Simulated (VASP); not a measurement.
# MgTe (P6_3mc) in VASP: a series of runs, part 2 of 2

VASP 6.6.1.

**4. Chemical shielding, BLYP+D3**

File INCAR:

```
SYSTEM = MgTe
AGGAC = 1.0
AGGAX = 1.0
ALDAC = 0.0
ALDAX = 1.0
ALGO = Fast
DQ = 0.001
EDIFF = 1E-8
ENCUT = 500
GGA = B5
ICHIBARE = 1
ISIF = 2
ISMEAR = 0
IVDW = 11
LASPH = .TRUE.
LCHARG = .FALSE.
LCHIMAG = .TRUE.
LNMR_SYM_RED = .TRUE.
LREAL = .FALSE.
LWAVE = .FALSE.
NELM = 80
PREC = Accurate
SIGMA = 0.01
VDW_S6 = 1.0
VDW_S8 = 1.682
VDW_SR = 1.094
VDW_SR8 = 1.0
```

File KPOINTS:

```
k-points
0
G
  7 7 4
  0 0 0
```

File POSCAR:

```
MgTe
1.0
    4.5200000000      0.0000000000      0.0000000000
   -2.2600000000      3.9144348251      0.0000000000
    0.0000000000      0.0000000000      7.3300000000
Te Mg
2 2
Direct
    0.6666666667      0.3333333333      0.8850000000
    0.3333333333      0.6666666667      0.3850000000
    0.6666666667      0.3333333333      0.5000000000
    0.3333333333      0.6666666667      0.0000000000
```

Potentials or basis: VASP PAW PBE potentials, release 64 (Te, Mg).

On the command line:

```
> cat potpaw_PBE.64/Te/POTCAR potpaw_PBE.64/Mg/POTCAR > POTCAR
> mpirun -np 1 vasp_std > vasp.out
```

OUTCAR:

```text
SYSTEM = MgTe
   EDIFF = 1E-8
   ENCUT = 500
   GGA = B5
   ISIF = 2
   ISMEAR = 0
   IVDW = 11
   LASPH = .TRUE.
   LREAL = .FALSE.
   NELM = 80
   PREC = Accurate
 IVDW          = 11

 ion  position               nearest neighbor table
   1  0.667  0.333  0.885-   4 2.74   4 2.74   4 2.74   3 2.82
   2  0.333  0.667  0.385-   3 2.74   3 2.74   3 2.74   4 2.82
   3  0.667  0.333  0.500-   2 2.74   2 2.74   2 2.74   1 2.82
   4  0.333  0.667  0.000-   1 2.74   1 2.74   1 2.74   2 2.82

  LATTYP: Found a hexagonal cell.
 ALAT       =     4.5200000000
 C/A-ratio  =     1.6216814159

  Lattice vectors:

 A1 = (   4.5200000000,   0.0000000000,   0.0000000000)
 A2 = (  -2.2600000000,   3.9144348251,   0.0000000000)
 A3 = (   0.0000000000,   0.0000000000,   7.3300000000)

Analysis of symmetry for initial positions (statically):
=====================================================================
 Subroutine PRICEL returns:
[... 604 lines left out ...]
  using pGv susceptibility, excluding core contribution
 -------------------------------------------------------------
   BDIR                X                 Y                 Z
 -------------------------------------------------------------
     1          7.160880          0.000000          0.000000
     2          0.000000          7.185356          0.000000
     3          0.000000          0.000000          9.397809
 -------------------------------------------------------------

  Core NMR properties

  typ  El   Core shielding (ppm)
 ----------------------------
    1  Te    5565.0004592
    2  Mg     695.6707301
 ----------------------------

  Core contribution to magnetic susceptibility:    -37.95  10^-6 cm^3/mole
 --------------------------------------------------------------------------

  CSA tensor (J. Mason, Solid State Nucl. Magn. Reson. 2, 285 (1993))
  for chemical shielding  (including the isotropic core contribution)

  BDIR labels direction of applied magnetic field (i.e. B0)
  For BDIR==1, B0 along x-axis, etc.
  Induced field listed along cartesian directions for each BDIR
 ------------------------------------------------------------------------------------------
                 EXCLUDING G=0 CONTRIBUTION              INCLUDING G=0 CONTRIBUTION
 ------------------------------------------------------------------------------------------
  ion  BDIR            X           Y           Z                X           Y           Z
          (   iso_shield        span        skew ) (   iso_shield        span        skew )
 ------------------------------------------------------------------------------------------
    1     1    3863.4788      0.0000      0.0000        3874.7101      0.0000      0.0000
          2       0.0000   3863.5301      0.0146           0.0000   3874.7858      0.0146
          3       0.0000     -0.0230   3870.3840           0.0000     -0.0230   3883.8522
          (    3865.7976      6.9052      0.9852 ) (    3877.7827      9.1421      0.9834 )
[... 11 lines left out ...]
    4     1     480.0505      0.0000      0.0000         491.2817      0.0000      0.0000
          2       0.0000    480.0489     -0.0056           0.0000    491.3047     -0.0056
          3       0.0000     -0.0020    463.0628           0.0000     -0.0020    476.5310
          (     474.3874     16.9876     -0.9998 ) (     486.3725     14.7737     -0.9969 )
 ------------------------------------------------------------------------------------------
  IF SPAN.EQ.0, THEN SKEW IS ILL-DEFINED
 ------------------------------------------------------------------------------------------
```

It took 14 min on 1 thread of Intel Xeon Platinum 8488C (Sapphire Rapids), shared host; peak memory 0.56 GiB.

What came out:

| Quantity | Value |
| --- | --- |
| Dispersion energy per atom | -0.460 eV |

Chemical shielding (ppm):
```tsv
atom	isotropic	span	skew
1 Te	3878	9	0.98
2 Te	3878	9	0.98
3 Mg	486	15	-1.00
4 Mg	486	15	-1.00
```

Caveat: the PAW data sets were made with another functional, which shifts forces and pressure a little. Spin-orbit coupling is left out, which matters for the levels of Te.

**5. Density of states, TB-mBJ (atoms moved at random, drawn with an rms of 0.15 Å)**

File POSCAR:

```
MgTe
1.0
    4.5200000000      0.0000000000      0.0000000000
   -2.2600000000      3.9144348251      0.0000000000
    0.0000000000      0.0000000000      7.3300000000
Te Mg
2 2
Cartesian
    2.3277525400      1.3706667551      6.4605520500
   -0.0407749200      2.6360665288      2.8008736300
    2.3034688400      1.2311680412      3.8860141600
   -0.0080388200      2.5316333221     -0.0425433200
```

File INCAR.step1:

```
SYSTEM = MgTe
ALGO = Normal
EDIFF = 1E-5
ENCUT = 520
GGA = PE
ISIF = 2
ISMEAR = -5
LASPH = .TRUE.
LCHARG = .FALSE.
LREAL = .FALSE.
LWAVE = .TRUE.
NBANDS = 16
NELM = 80
PREC = Accurate
SIGMA = 0.05
```

File INCAR.step2:

```
SYSTEM = MgTe
ALGO = Normal
EDIFF = 1E-6
ENCUT = 520
ISIF = 2
ISMEAR = -5
ISTART = 1
LASPH = .TRUE.
LCHARG = .FALSE.
LORBIT = 10
LREAL = .FALSE.
LWAVE = .FALSE.
METAGGA = MBJ
NBANDS = 16
NEDOS = 2001
NELM = 80
PREC = Accurate
SIGMA = 0.05
```

KPOINTS is that of step 4.

On the command line:

```
> cat potpaw_PBE.64/Te/POTCAR potpaw_PBE.64/Mg/POTCAR > POTCAR
> cp INCAR.step1 INCAR
> mpirun -np 1 vasp_std > vasp.out
> cp INCAR.step2 INCAR
> mpirun -np 1 vasp_std > vasp.out
```

Run time: 7 min. Hardware: 1 thread of Intel Xeon Platinum 8488C (Sapphire Rapids), shared host; peak memory 0.42 GiB.

The run converged. Its results:

* Band gap on the k mesh: 3.12 eV, direct
* Valence electrons inside the program's atomic spheres: Te 3.64, 3.56; Mg 0.30, 0.29

Levels at points of the mesh, in eV from the valence-band top:
```
           k point  band 6  band 7  band 8  band 9  band 10  band 11
(0.00, 0.00, 0.00)   -0.43   -0.19    0.00    3.12     3.71     5.38
(0.00, 0.00, 0.50)   -0.87   -0.30   -0.06    3.74     4.38     5.31
```

States per cell in windows of 1 eV (zero at the valence-band top; states under -8 eV left out):
| from (eV) | total | Te1_p | Te2_p | Te1_d | Te2_d | Mg4_p | Mg4_s |
| --- | --- | --- | --- | --- | --- | --- | --- |
| -8.0 | 0.00 | 0.00 | 0.00 | 0.00 | 0.00 | 0.00 | 0.00 |
| -7.0 | 0.00 | 0.00 | 0.00 | 0.00 | 0.00 | 0.00 | 0.00 |
| -6.0 | 0.00 | 0.00 | 0.00 | 0.00 | 0.00 | 0.00 | 0.00 |
| -5.0 | 0.00 | 0.00 | 0.00 | 0.00 | 0.00 | 0.00 | 0.00 |
| -4.0 | 1.82 | 0.44 | 0.10 | 0.00 | 0.00 | 0.01 | 0.09 |
| -3.0 | 2.79 | 0.64 | 0.29 | 0.00 | 0.00 | 0.03 | 0.02 |
| -2.0 | 4.53 | 0.97 | 0.84 | 0.00 | 0.00 | 0.06 | 0.01 |
| -1.0 | 2.85 | 0.26 | 0.99 | 0.00 | 0.00 | 0.01 | 0.00 |
| 0.0 | 0.00 | 0.00 | 0.00 | 0.00 | 0.00 | 0.00 | 0.00 |
| 1.0 | 0.00 | 0.00 | 0.00 | 0.00 | 0.00 | 0.00 | 0.00 |
| 2.0 | 0.00 | 0.00 | 0.00 | 0.00 | 0.00 | 0.00 | 0.00 |
| 3.0 | 0.98 | 0.02 | 0.01 | 0.04 | 0.02 | 0.02 | 0.06 |
| 4.0 | 3.39 | 0.09 | 0.08 | 0.14 | 0.08 | 0.06 | 0.11 |
| 5.0 | 3.94 | 0.11 | 0.13 | 0.19 | 0.14 | 0.09 | 0.06 |
| 6.0 | 3.69 | 0.13 | 0.12 | 0.22 | 0.16 | 0.09 | 0.04 |
| 7.0 | 2.97 | 0.12 | 0.14 | 0.16 | 0.15 | 0.06 | 0.02 |

Caveat: the PAW data sets were made with another functional, which shifts forces and pressure a little; spin-orbit coupling is left out, which moves the levels of the heavy elements; an odd mesh through Γ misses points on the zone boundary, where band edges often lie.

**6. Band structure, PBE0**

File POSCAR:

```
MgTe
1.0
    4.5200000000      0.0000000000      0.0000000000
   -2.2600000000      3.9144348251      0.0000000000
    0.0000000000      0.0000000000      7.3300000000
Te Mg
2 2
Direct
    0.6666666667      0.3333333333      0.8850000000
    0.3333333333      0.6666666667      0.3850000000
    0.6666666667      0.3333333333      0.5000000000
    0.3333333333      0.6666666667      0.0000000000
```

File INCAR.step1:

```
PREC     = Accurate       # precision mode
ENCUT    = 520            # plane-wave cutoff, eV
EDIFF    = 1E-5           # SCF threshold, eV
ISMEAR   = -1             # smearing method
SIGMA    = 0.05           # smearing width, eV
LREAL    = F              # projectors in reciprocal space
LASPH    = T              # aspherical terms in the spheres
NELM     = 60             # most SCF steps
ALGO     = Normal         # electronic algorithm
ISIF     = 2              # what is computed and relaxed
LWAVE    = T              # write WAVECAR
LCHARG   = F              # write CHGCAR
GGA      = PE             # functional
```

File INCAR.step2:

```
PREC     = Accurate       # precision mode
ENCUT    = 520            # plane-wave cutoff, eV
EDIFF    = 1E-6           # SCF threshold, eV
ISMEAR   = -1             # smearing method
SIGMA    = 0.05           # smearing width, eV
LREAL    = F              # projectors in reciprocal space
LASPH    = T              # aspherical terms in the spheres
NELM     = 60             # most SCF steps
ALGO     = Normal         # electronic algorithm
ISIF     = 2              # what is computed and relaxed
LWAVE    = F              # write WAVECAR
LCHARG   = F              # write CHGCAR
GGA      = PE             # functional
LHFCALC  = T              # exact exchange
AEXX     = 0.25           # exact-exchange fraction
PRECFOCK = Fast         
ISTART   = 1            
HFRCUT   = -1
```

File KPOINTS:

```
Automatic mesh
0
Gamma
  4 4 2
```

File KPOINTS_OPT:

```
path GMKGALHA,LM,KH
8
line-mode
reciprocal
 0.0000000000  0.0000000000  0.0000000000  G
 0.5000000000  0.0000000000  0.0000000000  M

 0.5000000000  0.0000000000  0.0000000000  M
 0.3333333333  0.3333333333  0.0000000000  K

 0.3333333333  0.3333333333  0.0000000000  K
 0.0000000000  0.0000000000  0.0000000000  G

 0.0000000000  0.0000000000  0.0000000000  G
 0.0000000000  0.0000000000  0.5000000000  A

 0.0000000000  0.0000000000  0.5000000000  A
 0.5000000000  0.0000000000  0.5000000000  L

 0.5000000000  0.0000000000  0.5000000000  L
 0.3333333333  0.3333333333  0.5000000000  H

 0.3333333333  0.3333333333  0.5000000000  H
 0.0000000000  0.0000000000  0.5000000000  A

 0.5000000000  0.0000000000  0.5000000000  L
 0.5000000000  0.0000000000  0.0000000000  M

 0.3333333333  0.3333333333  0.0000000000  K
 0.3333333333  0.3333333333  0.5000000000  H
```

Potentials or basis: VASP PAW PBE potentials, release 64 (Te, Mg).

On the command line:

```
> cat potpaw_PBE.64/Te/POTCAR potpaw_PBE.64/Mg/POTCAR > POTCAR
> cp INCAR.step1 INCAR
> mpirun -np 1 vasp_std > vasp.out
> cp INCAR.step2 INCAR
> mpirun -np 1 vasp_std > vasp.out
```

It took 10 min on 1 thread of AMD EPYC 9R45 (Zen 5), shared host; peak memory 0.23 GiB.

Results (log left out):

```yaml
Free_energy: -16.1275 eV
Pressure: 1.4 GPa
Largest_force: 0.234 eV/Å
Band_gap_on_the_k_mesh: 4.00 eV, direct
Band_gap_along_the_path: 4.00 eV, direct
```

Forces on the atoms (eV/Å):
```
Te   0.000  0.000 -0.234
Te   0.000  0.000 -0.234
Mg   0.000  0.000  0.234
Mg   0.000  0.000  0.234
```

Stress tensor (GPa, compression positive):
```
1.98 0.00 0.00
0.00 1.98 0.00
0.00 0.00 0.36
```

Levels at the corners of the path, in eV from the valence-band top:
```
point  band 6  band 7  band 8  band 9  band 10  band 11
    Γ   -0.15   -0.15    0.00    4.00     4.40     6.82
    M   -1.57   -1.16   -0.67    4.49     5.33     5.79
    M   -1.57   -1.16   -0.67    4.49     5.33     5.79
    K   -1.74   -1.65   -1.65    4.90     7.54     7.58
    K   -1.74   -1.65   -1.65    4.90     7.54     7.58
    Γ   -0.15   -0.15    0.00    4.00     4.40     6.82
    Γ   -0.15   -0.15    0.00    4.00     4.40     6.82
    A   -0.45   -0.45   -0.45    4.97     4.97     7.08
    A   -0.45   -0.45   -0.45    4.97     4.97     7.08
    L   -1.17   -1.07   -1.07    4.63     4.63     5.70
    L   -1.17   -1.07   -1.07    4.63     4.63     5.70
    H   -2.38   -0.76   -0.76    5.39     5.39     6.65
    H   -2.38   -0.76   -0.76    5.39     5.39     6.65
    A   -0.45   -0.45   -0.45    4.97     4.97     7.08
    L   -1.17   -1.07   -1.07    4.63     4.63     5.70
    M   -1.57   -1.16   -0.67    4.49     5.33     5.79
    K   -1.74   -1.65   -1.65    4.90     7.54     7.59
    H   -2.38   -0.76   -0.76    5.39     5.39     6.65
```

Caveat: the k mesh is coarse (spacing up to 0.43 Å⁻¹), so the values aren't converged, least of all with exact exchange; the PAW data sets were made with another functional, which shifts forces and pressure a little; spin-orbit coupling is left out, which moves the levels of the heavy elements.

**7. The reference run**

An earlier run on the cell as given: functional PBE; potentials or basis VASP PAW PBE potentials, release 64 (Te, Mg); cutoff 520 eV; k mesh 7 × 7 × 4; occupations fermi-dirac, width 0.05 eV; no spin polarisation.

* Pressure: 2.4 GPa
* Largest force: 0.235 eV/Å
* Band gap on the k mesh: 2.55 eV, direct

**8. Overview**

| task | level | cell | k mesh | cutoff (eV) | smearing | grid for exact exchange (PRECFOCK) | exchange at q = 0 | mesh quality | gap on the mesh (eV) | pressure (GPa) | largest force (eV/Å) |
| --- | --- | --- | --- | --- | --- | --- | --- | --- | --- | --- | --- |
| band structure | BLYP | as given | 7 × 7 × 4 | 520 | fermi-dirac 0.05 eV | - | - | not flagged | 2.67 | 3.9 | 0.25 |
| band structure | AM05 | as given | 7 × 7 × 4 | 520 | fermi-dirac 0.05 eV | - | - | not flagged | 2.55 | 1.6 | 0.23 |
| chemical shielding | BLYP+D3 | as given | 7 × 7 × 4 | 500 | gaussian 0.01 eV | - | - | not flagged | - | - | - |
| density of states | TB-mBJ | atoms moved at random, drawn with an rms of 0.15 Å | 7 × 7 × 4 | 520 | tetrahedron | - | - | not flagged | 3.12 | - | - |
| band structure | PBE0 | as given | 4 × 4 × 2 | 520 | fermi-dirac 0.05 eV | Fast | truncated | coarse | 4.00 | 1.4 | 0.23 |
| single point | PBE | as given | 7 × 7 × 4 | 520 | fermi-dirac 0.05 eV | - | - | not flagged | 2.55 | 2.4 | 0.24 |

Alike in all rows: potentials or basis VASP PAW PBE potentials, release 64 (Te, Mg); no spin polarisation.

Caveats: some runs use coarse meshes; the PAW data sets were made with another functional, which shifts forces and pressure a little (some runs); spin-orbit coupling is left out, which moves the levels of the heavy elements (some runs); an odd mesh through Γ misses points on the zone boundary, where band edges often lie (some runs).

Total energies depend on the potentials used, so only differences within one code and one set of settings carry meaning.
